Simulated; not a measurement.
**Polymorphs of Ta5Ge3**

These are results of DFT PBE, scalar-relativistic, plane waves, PAW, not measurements. All cells share a 420 eV cutoff and Γ-centred k meshes spaced at most 0.3 Å⁻¹ (0.19 for metals, 2π included).

These are static lattice energies at zero pressure. Larger cells and other orderings weren't all tried, so the list isn't exhaustive. For metals, differences of a few meV/atom aren't resolved. Spin–orbit coupling is left out. No run is spin-polarised.

```csv
#,started from,space group,atoms,V (Å³/atom),ΔE (meV/atom),gap on mesh (eV)
1,database cell,I4/mcm (No. 140),16,16.8,0,0.00
2,database cell,P6_3/mcm (No. 193),16,16.9,88,0.00
```

The lowest structure: Space group I4/mcm (No. 140), tetragonal, a = 6.665 Å, c = 12.102 Å. Ta on Wyckoff site l (8 atoms of the primitive cell) is coordinated by 5 Ge at 2.67–2.76 Å and 6 Ta at 2.87–3.15 Å; around Ta on Wyckoff site c (2 atoms of the primitive cell) lie 4 Ge at 2.59 Å, 2 Ge at 3.03 Å and 8 Ta at 3.12 Å; Ge on Wyckoff site h (4 atoms of the primitive cell) has 1 Ge at 2.58 Å and 8 Ta at 2.59–2.73 Å; Ge on Wyckoff site a (2 atoms of the primitive cell) has 8 Ta at 2.76 Å and 2 Ta at 3.03 Å. Its energy against the elements is -0.36 eV/atom. Formation energies are uncorrected and refer to the lowest elemental structures computed at the same level.

```cif
data_structure
_symmetry_space_group_name_H-M 'I4/mcm'
_symmetry_Int_Tables_number 140
_cell_length_a 6.6651
_cell_length_b 6.6651
_cell_length_c 12.1016
_cell_angle_alpha 90.000
_cell_angle_beta 90.000
_cell_angle_gamma 90.000
_cell_volume 537.59
loop_
_atom_site_label
_atom_site_type_symbol
_atom_site_symmetry_multiplicity
_atom_site_Wyckoff_symbol
_atom_site_fract_x
_atom_site_fract_y
_atom_site_fract_z
_atom_site_occupancy
Ta1 Ta 16 l 0.83962 0.66038 0.34568 1
Ta2 Ta 4 c 0.50000 0.50000 0.00000 1
Ge1 Ge 8 h 0.13660 0.63660 0.50000 1
Ge2 Ge 4 a 0.50000 0.50000 0.25000 1
```

The second: Space group P6_3/mcm (No. 193), hexagonal, a = 7.650 Å, c = 5.336 Å. Ta on Wyckoff site g (6 atoms of the primitive cell) has 5 Ge at 2.65–2.93 Å and 10 Ta at 3.15–3.27 Å; Ta on Wyckoff site d (4 atoms of the primitive cell) is coordinated by 2 Ta at 2.67 Å, 6 Ge at 2.70 Å and 6 Ta at 3.27 Å; Ge has 9 Ta at 2.65–2.93 Å and 2 Ge at 3.10 Å.

Timing: 6 of the runs behind this needed 1.4 s to 6.6 min of wall time each (median 2.5 min), on 1 to 4 threads of Intel Xeon Platinum 8259CL (Skylake/Cascade Lake), where recorded. Some hosts were shared, so the times are rough. The program was a development build.
